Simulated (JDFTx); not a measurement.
# InTe (Fm-3m) in JDFTx: equation of state

Aim: energy against volume of InTe in PBE, for its equilibrium volume and stiffness.

All numbers are computed with JDFTx 1.7.0 (patched build); they aren't measurements. Logs are shortened: lines on timing, memory, paths and dates and some standing lists are left out, and cuts for length are marked. The log counts tension as positive stress, the text compression.

## 1. The structure

It takes space group Fm-3m (No. 225, cubic). Conventional cell: a = 6.160 Å, b = 6.160 Å, c = 6.160 Å, α = 90.00°, β = 90.00°, γ = 90.00°. Te (site symmetry m-3m) has 6 In at 3.08 Å as nearest neighbours. In (site symmetry m-3m) has 6 Te at 3.08 Å as nearest neighbours.

## 2. Equation of state, PBE, 27.47 Å³/atom (volume scaled by 0.94)

InTe.in reads:

```
lattice \
    0.0000000000     5.7015403397     5.7015403397 \
    5.7015403397     0.0000000000     5.7015403397 \
    5.7015403397     5.7015403397     0.0000000000
coords-type Lattice
ion Te     0.5000000000     0.5000000000     0.5000000000 1
ion In     0.0000000000     0.0000000000     0.0000000000 1

ion-species pseudo/Te.upf
ion-species pseudo/In.upf
elec-cutoff 40 320
elec-ex-corr gga-PBE
kpoint-folding 8 8 8
elec-smearing Fermi 0.0018374661
elec-n-bands 21
electronic-SCF nIterations 100 energyDiffThreshold 1e-09
electronic-minimize nIterations 30 energyDiffThreshold 1e-7
forces-output-coords Cartesian

dump-name run.$VAR
dump End Ecomponents EigStats BandEigs Kpoints Forces Stress
```

Potentials or basis: PseudoDojo-SR-PBE-0.4.1-standard (Te) + PseudoDojo-SR-PBE-0.5-standard (In) with smoothed tails.

Run with:

```
jdftx -c 1 -i InTe.in -o InTe.out
```

The program printed:

```text
*************** JDFTx 1.7.0 (patched build) ***************

Input parsed successfully to the following command list (including defaults):
[... the input with its defaults ...]

---------- Setting up symmetries ----------

Found 48 point-group symmetries of the bravais lattice
Found 48 space-group symmetries with basis
Applied RMS atom displacement 0 bohrs to make symmetries exact.

---------- Initializing the Grid ----------
R =
[            0      5.70154      5.70154  ]
[      5.70154            0      5.70154  ]
[      5.70154      5.70154            0  ]
unit cell volume = 370.686
G =
[  -0.551008   0.551008   0.551008  ]
[   0.551008  -0.551008   0.551008  ]
[   0.551008   0.551008  -0.551008  ]
Minimum fftbox size, Smin = [  68  68  68  ]
Chosen fftbox size, S = [  70  70  70  ]

---------- Initializing tighter grid for wavefunction operations ----------
R =
[            0      5.70154      5.70154  ]
[      5.70154            0      5.70154  ]
[      5.70154      5.70154            0  ]
unit cell volume = 370.686
G =
[  -0.551008   0.551008   0.551008  ]
[   0.551008  -0.551008   0.551008  ]
[   0.551008   0.551008  -0.551008  ]
Minimum fftbox size, Smin = [  48  48  48  ]
Chosen fftbox size, S = [  48  48  48  ]

---------- Exchange Correlation functional ----------
Initalized PBE GGA exchange.
Initalized PBE GGA correlation.

---------- Setting up pseudopotentials ----------
Width of ionic core gaussian charges (only for fluid interactions / plotting) set to 0

Reading pseudopotential file 'pseudo/Te.upf':
  'Te' pseudopotential, 'PBE' functional
  Generated using ONCVPSP code by D. R. Hamann
  16 valence electrons, 3 orbitals, 6 projectors, 1001 radial grid points, with lMax = 2
    4D    l: 2   occupation: 10.0   eigenvalue: -1.530718
    5S    l: 0   occupation:  2.0   eigenvalue: -0.555231
    5P    l: 1   occupation:  4.0   eigenvalue: -0.218780
  Core radius for overlap checks: 2.04 bohrs.

Reading pseudopotential file 'pseudo/In.upf':
  'In' pseudopotential, 'PBE' functional
  Generated using ONCVPSP code by D. R. Hamann
  13 valence electrons, 3 orbitals, 6 projectors, 1001 radial grid points, with lMax = 2
    4D    l: 2   occupation: 10.0   eigenvalue: -0.684392
    5S    l: 0   occupation:  2.0   eigenvalue: -0.301765
    5P    l: 1   occupation:  1.0   eigenvalue: -0.092561
  Core radius for overlap checks: 2.17 bohrs.

Initialized 2 species with 2 total atoms.

Folded 1 k-points by 8x8x8 to 512 k-points.

---------- Setting up k-points, bands, fillings ----------
Reduced to 29 k-points under symmetry.
Computing the number of bands and number of electrons
Calculating initial fillings.
nElectrons:  29.000000   nBands: 21   nStates: 29

----- Setting up reduced wavefunction bases (one per k-point) -----
average nbasis = 4478.916 , ideal nbasis = 4479.098

---------- Setting up ewald sum ----------
Optimum gaussian width for ewald sums = 2.589541 bohr.
Real space sum over 1331 unit cells with max indices [  5  5  5  ]
Reciprocal space sum over 2197 terms with max indices [  6  6  6  ]

---------- Allocating electronic variables ----------
Initializing wave functions:  linear combination of atomic orbitals
Note: number of bands (21) exceeds available atomic orbitals (18)
Te pseudo-atom occupations:   s ( 2 )  p ( 4 )  d ( 10 )
In pseudo-atom occupations:   s ( 2 )  p ( 1 )  d ( 10 )
	FillingsUpdate:  mu: +0.436178731  nElectrons: 29.000000
LCAOMinimize: Iter:   0  F: -149.9941620838334586  |grad|_K:  8.849e-04  alpha:  1.000e+00
	FillingsUpdate:  mu: +0.434665060  nElectrons: 29.000000
LCAOMinimize: Iter:   1  F: -149.9969193574820281  |grad|_K:  1.876e-05  alpha:  5.343e-01  linmin: -1.738e-01  cgtest:  7.654e-01
LCAOMinimize: Encountered beta<0, resetting CG.
	FillingsUpdate:  mu: +0.434662322  nElectrons: 29.000000
LCAOMinimize: Iter:   2  F: -149.9969208492795758  |grad|_K:  5.162e-06  alpha:  6.633e-01  linmin:  2.055e-04  cgtest:  1.742e-04
	FillingsUpdate:  mu: +0.434676822  nElectrons: 29.000000
LCAOMinimize: Iter:   3  F: -149.9969209846758247  |grad|_K:  2.568e-07  alpha:  7.947e-01  linmin: -1.166e-03  cgtest:  9.438e-03
	FillingsUpdate:  mu: +0.434676199  nElectrons: 29.000000
LCAOMinimize: Iter:   4  F: -149.9969209850707159  |grad|_K:  7.981e-09  alpha:  9.399e-01  linmin:  1.826e-02  cgtest: -1.346e-01
LCAOMinimize: Converged (|Delta F|<1.000000e-06 for 2 iters).

-------- Electronic minimization -----------
Will mix electronic density at each iteration.
	FillingsUpdate:  mu: +0.434676199  nElectrons: 29.000000
	FillingsUpdate:  mu: +0.418778695  nElectrons: 29.000000
SCF: Cycle:  0   F: -150.035733774062635   dF: -3.881e-02   |Residual|: 2.750e-02   |deigs|: 1.552e-01
	FillingsUpdate:  mu: +0.417698201  nElectrons: 29.000000
SCF: Cycle:  1   F: -150.036521629114930   dF: -7.879e-04   |Residual|: 1.447e-02   |deigs|: 6.958e-03
	FillingsUpdate:  mu: +0.417046541  nElectrons: 29.000000
SCF: Cycle:  2   F: -150.036635229791159   dF: -1.136e-04   |Residual|: 4.051e-03   |deigs|: 3.787e-03
	FillingsUpdate:  mu: +0.417249330  nElectrons: 29.000000
SCF: Cycle:  3   F: -150.036645073176146   dF: -9.843e-06   |Residual|: 9.217e-04   |deigs|: 8.719e-04
	FillingsUpdate:  mu: +0.417255126  nElectrons: 29.000000
SCF: Cycle:  4   F: -150.036647551211644   dF: -2.478e-06   |Residual|: 3.593e-04   |deigs|: 1.324e-04
	FillingsUpdate:  mu: +0.417282301  nElectrons: 29.000000
SCF: Cycle:  5   F: -150.036648774068851   dF: -1.223e-06   |Residual|: 2.074e-04   |deigs|: 5.839e-05
	FillingsUpdate:  mu: +0.417291593  nElectrons: 29.000000
SCF: Cycle:  6   F: -150.036649506554937   dF: -7.325e-07   |Residual|: 5.070e-05   |deigs|: 5.600e-05
	FillingsUpdate:  mu: +0.417290980  nElectrons: 29.000000
SCF: Cycle:  7   F: -150.036649757106289   dF: -2.506e-07   |Residual|: 2.205e-05   |deigs|: 2.349e-05
	FillingsUpdate:  mu: +0.417292396  nElectrons: 29.000000
SCF: Cycle:  8   F: -150.036649883302374   dF: -1.262e-07   |Residual|: 9.333e-06   |deigs|: 2.220e-05
	FillingsUpdate:  mu: +0.417291827  nElectrons: 29.000000
SCF: Cycle:  9   F: -150.036649946193052   dF: -6.289e-08   |Residual|: 3.561e-06   |deigs|: 1.487e-05
	FillingsUpdate:  mu: +0.417291780  nElectrons: 29.000000
SCF: Cycle: 10   F: -150.036649968375997   dF: -2.218e-08   |Residual|: 2.871e-06   |deigs|: 1.255e-05
	FillingsUpdate:  mu: +0.417291702  nElectrons: 29.000000
SCF: Cycle: 11   F: -150.036649980039869   dF: -1.166e-08   |Residual|: 2.235e-06   |deigs|: 2.074e-05
	FillingsUpdate:  mu: +0.417291461  nElectrons: 29.000000
SCF: Cycle: 12   F: -150.036649984080185   dF: -4.040e-09   |Residual|: 1.439e-06   |deigs|: 1.029e-05
	FillingsUpdate:  mu: +0.417291461  nElectrons: 29.000000
SCF: Cycle: 13   F: -150.036649986031364   dF: -1.951e-09   |Residual|: 9.460e-07   |deigs|: 9.293e-06
	FillingsUpdate:  mu: +0.417291481  nElectrons: 29.000000
SCF: Cycle: 14   F: -150.036649986868440   dF: -8.371e-10   |Residual|: 1.466e-06   |deigs|: 7.150e-06
	FillingsUpdate:  mu: +0.417291469  nElectrons: 29.000000
SCF: Cycle: 15   F: -150.036649987278992   dF: -4.106e-10   |Residual|: 5.352e-07   |deigs|: 4.585e-06
SCF: Converged (|Delta E|<1.000000e-09 for 2 iters).

Setting wave functions to eigenvectors of Hamiltonian

# Stress tensor in Cartesian coordinates [Eh/a0^3]:
[ -0.000235358            0            0  ]
[            0 -0.000235358            0  ]
[            0            0 -0.000235358  ]

# Ionic positions in lattice coordinates:
ion Te   0.500000000000000   0.500000000000000   0.500000000000000 1
ion In   0.000000000000000   0.000000000000000   0.000000000000000 1

# Forces in Cartesian coordinates:
force Te   0.000000000000000   0.000000000000000  -0.000000000000000 1
force In  -0.000000000000000  -0.000000000000000  -0.000000000000000 1

# Energy components:
   Eewald =     -105.3178228377351928
       EH =       39.0032498781936212
     Eloc =     -114.9272376465116707
      Enl =      -44.2853520005346226
      Exc =      -44.7245107374408519
 Exc_core =       21.2905091649579035
       KE =       98.9248862632998822
-------------------------------------
     Etot =     -150.0362779157709383
       TS =        0.0003720715080591
-------------------------------------
        F =     -150.0366499872789916

IonicMinimize: Iter:   0  F: -150.036649987278992  |grad|_K:       -nan
IonicMinimize: None of the convergence criteria satisfied after 0 iterations.

#--- Lowdin population analysis ---
# oxidation-state Te +0.166
# oxidation-state In -0.120

Dumping 'run.eigStats' ...
	eMin: -0.956282 at state 20 ( [ +0.000000 +0.500000 +0.500000 ] spin 0 )
	HOMO: +0.413461 at state 21 ( [ +0.125000 +0.250000 +0.375000 ] spin 0 )
	mu  : +0.417291
	LUMO: +0.418629 at state 22 ( [ +0.125000 +0.250000 +0.500000 ] spin 0 )
	eMax: +0.866649 at state 28 ( [ +0.250000 +0.500000 -0.250000 ] spin 0 )
	HOMO-LUMO gap: +0.005168
	Optical gap  : +0.079765 at state 16 ( [ +0.000000 +0.250000 -0.250000 ] spin 0 )
Done!
[note: the HOMO, LUMO and gaps printed at the end count levels as full or empty at half filling, so they show a gap where a level is partly filled]
```

Wall time 2.1 min (1 thread of AMD EPYC 7R43 (Zen 3), shared host); peak memory 0.19 GiB.

What came out:

- Free energy: -4082.7052 eV
- Pressure: 6.9 GPa
- Band gap on the k mesh: none (metal or under the smearing width)
- Loewdin charges: Te +0.17; In -0.12 e

## 3. Equation of state, PBE, 28.05 Å³/atom (volume scaled by 0.96)

Edit InTe.in of step 2 so:

```diff
@@ -1,5 +1,5 @@
 lattice \
-    0.0000000000     5.7015403397     5.7015403397 \
-    5.7015403397     0.0000000000     5.7015403397 \
-    5.7015403397     5.7015403397     0.0000000000
+    0.0000000000     5.7416933553     5.7416933553 \
+    5.7416933553     0.0000000000     5.7416933553 \
+    5.7416933553     5.7416933553     0.0000000000
 coords-type Lattice
```

Potentials or basis: PseudoDojo-SR-PBE-0.4.1-standard (Te) + PseudoDojo-SR-PBE-0.5-standard (In) with smoothed tails.

Run with:

```
jdftx -c 1 -i InTe.in -o InTe.out
```

Wall time 2.1 min (1 thread of AMD EPYC 7R43 (Zen 3), shared host); peak memory 0.19 GiB.

The run converged. Its results:

```
Free energy            : -4082.7505 eV
Pressure               : 5.5 GPa
Band gap on the k mesh : none (metal or under the smearing width)
Loewdin charges        : Te +0.15; In -0.11 e
```

## 4. Equation of state, PBE, 28.63 Å³/atom (volume scaled by 0.98)

Edit InTe.in of step 3 so:

```diff
@@ -1,5 +1,5 @@
 lattice \
-    0.0000000000     5.7416933553     5.7416933553 \
-    5.7416933553     0.0000000000     5.7416933553 \
-    5.7416933553     5.7416933553     0.0000000000
+    0.0000000000     5.7812924918     5.7812924918 \
+    5.7812924918     0.0000000000     5.7812924918 \
+    5.7812924918     5.7812924918     0.0000000000
 coords-type Lattice
```

Run with:

```
jdftx -c 1 -i InTe.in -o InTe.out
```

Wall time 2.3 min (1 thread of AMD EPYC 7R43 (Zen 3), shared host); peak memory 0.19 GiB.

It converged, with:

```yaml
Free_energy: -4082.7857 eV
Pressure: 4.2 GPa
Band_gap_on_the_k_mesh: none (metal or under the smearing width)
Loewdin_charges: Te +0.14; In -0.10 e
```

## 5. Equation of state, PBE, 29.22 Å³/atom

Edit InTe.in of step 4 so:

```diff
@@ -1,5 +1,5 @@
 lattice \
-    0.0000000000     5.7812924918     5.7812924918 \
-    5.7812924918     0.0000000000     5.7812924918 \
-    5.7812924918     5.7812924918     0.0000000000
+    0.0000000000     5.8203564638     5.8203564638 \
+    5.8203564638     0.0000000000     5.8203564638 \
+    5.8203564638     5.8203564638     0.0000000000
 coords-type Lattice
```

Potentials or basis: PseudoDojo-SR-PBE-0.4.1-standard (Te) + PseudoDojo-SR-PBE-0.5-standard (In) with smoothed tails.

Run with:

```
jdftx -c 1 -i InTe.in -o InTe.out
```

The program printed:

```text
*************** JDFTx 1.7.0 (patched build) ***************

Input parsed successfully to the following command list (including defaults):
[... the input with its defaults ...]

---------- Setting up symmetries ----------

Found 48 point-group symmetries of the bravais lattice
Found 48 space-group symmetries with basis
Applied RMS atom displacement 0 bohrs to make symmetries exact.

---------- Initializing the Grid ----------
R =
[            0      5.82036      5.82036  ]
[      5.82036            0      5.82036  ]
[      5.82036      5.82036            0  ]
unit cell volume = 394.347
G =
[  -0.539759   0.539759   0.539759  ]
[   0.539759  -0.539759   0.539759  ]
[   0.539759   0.539759  -0.539759  ]
Minimum fftbox size, Smin = [  68  68  68  ]
Chosen fftbox size, S = [  70  70  70  ]

---------- Initializing tighter grid for wavefunction operations ----------
R =
[            0      5.82036      5.82036  ]
[      5.82036            0      5.82036  ]
[      5.82036      5.82036            0  ]
unit cell volume = 394.347
G =
[... 100 lines left out ...]
SCF: Converged (|Delta E|<1.000000e-09 for 2 iters).

Setting wave functions to eigenvectors of Hamiltonian

# Stress tensor in Cartesian coordinates [Eh/a0^3]:
[ -0.000103214            0            0  ]
[            0 -0.000103214            0  ]
[            0            0 -0.000103214  ]

# Ionic positions in lattice coordinates:
ion Te   0.500000000000000   0.500000000000000   0.500000000000000 1
ion In   0.000000000000000   0.000000000000000   0.000000000000000 1

# Forces in Cartesian coordinates:
force Te  -0.000000000000000  -0.000000000000000   0.000000000000000 1
force In  -0.000000000000000   0.000000000000000  -0.000000000000000 1

# Energy components:
   Eewald =     -103.1678762518083090
       EH =       40.2430591341406227
     Eloc =     -118.2842292727604701
      Enl =      -44.3087717210241152
      Exc =      -44.6930126772734937
 Exc_core =       21.2905088478965148
       KE =       98.8801477895107297
-------------------------------------
     Etot =     -150.0401741513185243
       TS =        0.0004017420031173
-------------------------------------
        F =     -150.0405758933216305

IonicMinimize: Iter:   0  F: -150.040575893321630  |grad|_K:       -nan
IonicMinimize: None of the convergence criteria satisfied after 0 iterations.

#--- Lowdin population analysis ---
# oxidation-state Te +0.134
# oxidation-state In -0.093

Dumping 'run.eigStats' ...
	eMin: -0.987601 at state 20 ( [ +0.000000 +0.500000 +0.500000 ] spin 0 )
	HOMO: +0.375546 at state 21 ( [ +0.125000 +0.250000 +0.375000 ] spin 0 )
	mu  : +0.378480
	LUMO: +0.379367 at state 5 ( [ +0.000000 +0.125000 +0.125000 ] spin 0 )
	eMax: +0.823882 at state 20 ( [ +0.000000 +0.500000 +0.500000 ] spin 0 )
	HOMO-LUMO gap: +0.003821
	Optical gap  : +0.068760 at state 11 ( [ +0.000000 +0.125000 -0.125000 ] spin 0 )
Done!
```

Run time: 2.2 min. Hardware: 1 thread of AMD EPYC 7R43 (Zen 3), shared host; peak memory 0.19 GiB.

Results:

```yaml
Free_energy: -4082.8121 eV
Pressure: 3.0 GPa
Band_gap_on_the_k_mesh: none (metal or under the smearing width)
Loewdin_charges: Te +0.13; In -0.09 e
```

## 6. Equation of state, PBE, 29.80 Å³/atom (volume scaled by 1.02)

Edit InTe.in of step 5 so:

```diff
@@ -1,5 +1,5 @@
 lattice \
-    0.0000000000     5.8203564638     5.8203564638 \
-    5.8203564638     0.0000000000     5.8203564638 \
-    5.8203564638     5.8203564638     0.0000000000
+    0.0000000000     5.8589029942     5.8589029942 \
+    5.8589029942     0.0000000000     5.8589029942 \
+    5.8589029942     5.8589029942     0.0000000000
 coords-type Lattice
```

Potentials or basis: PseudoDojo-SR-PBE-0.4.1-standard (Te) + PseudoDojo-SR-PBE-0.5-standard (In) with smoothed tails.

Run with:

```
jdftx -c 1 -i InTe.in -o InTe.out
```

Run time: 2.3 min. Hardware: 1 thread of AMD EPYC 7R43 (Zen 3), shared host; peak memory 0.19 GiB.

It converged, with:

```yaml
Free_energy: -4082.8305 eV
Pressure: 2.0 GPa
Band_gap_on_the_k_mesh: none (metal or under the smearing width)
Loewdin_charges: Te +0.12; In -0.08 e
```

## 7. Equation of state, PBE, 30.39 Å³/atom (volume scaled by 1.04)

Edit InTe.in of step 6 so:

```diff
@@ -1,5 +1,5 @@
 lattice \
-    0.0000000000     5.8589029942     5.8589029942 \
-    5.8589029942     0.0000000000     5.8589029942 \
-    5.8589029942     5.8589029942     0.0000000000
+    0.0000000000     5.8969488850     5.8969488850 \
+    5.8969488850     0.0000000000     5.8969488850 \
+    5.8969488850     5.8969488850     0.0000000000
 coords-type Lattice
```

Run with:

```
jdftx -c 1 -i InTe.in -o InTe.out
```

Run time: 2.2 min. Hardware: 1 thread of AMD EPYC 7R43 (Zen 3), shared host; peak memory 0.19 GiB.

Results (log left out):

```
Free energy            : -4082.8419 eV
Pressure               : 1.1 GPa
Band gap on the k mesh : none (metal or under the smearing width)
Loewdin charges        : Te +0.11; In -0.07 e
```

## 8. Equation of state, PBE, 30.97 Å³/atom (volume scaled by 1.06)

Edit InTe.in of step 7 so:

```diff
@@ -1,5 +1,5 @@
 lattice \
-    0.0000000000     5.8969488850     5.8969488850 \
-    5.8969488850     0.0000000000     5.8969488850 \
-    5.8969488850     5.8969488850     0.0000000000
+    0.0000000000     5.9345100817     5.9345100817 \
+    5.9345100817     0.0000000000     5.9345100817 \
+    5.9345100817     5.9345100817     0.0000000000
 coords-type Lattice
```

Run with:

```
jdftx -c 1 -i InTe.in -o InTe.out
```

It took 2.4 min on 1 thread of AMD EPYC 7R43 (Zen 3), shared host; peak memory 0.18 GiB.

The run converged. Its results:

* Free energy: -4082.8470 eV
* Pressure: 0.3 GPa
* Band gap on the k mesh: none (metal or under the smearing width)
* Loewdin charges: Te +0.10; In -0.07 e

## 9. Equation of state, PBE

Potentials or basis: PseudoDojo-SR-PBE-0.4.1-standard (Te) + PseudoDojo-SR-PBE-0.5-standard (In) with smoothed tails.

This step only gathers the single runs of the series.

Results:

| Item | Value |
| --- | --- |
| Equilibrium volume | 31.20 Å³/atom (rough: see the caveat) |
| Bulk modulus | 39 GPa (rough) |

Energy against volume, from the lowest point:
```csv
volume (Å³/atom),energy (meV/atom)
27.465,70.89
28.049,48.27
28.634,30.66
29.218,17.48
29.802,8.24
30.387,2.53
30.971,0.00
```

Caveat: the minimum lies near or beyond the end of the volumes run. The run has no spin-orbit coupling, so splittings on Te are missing.
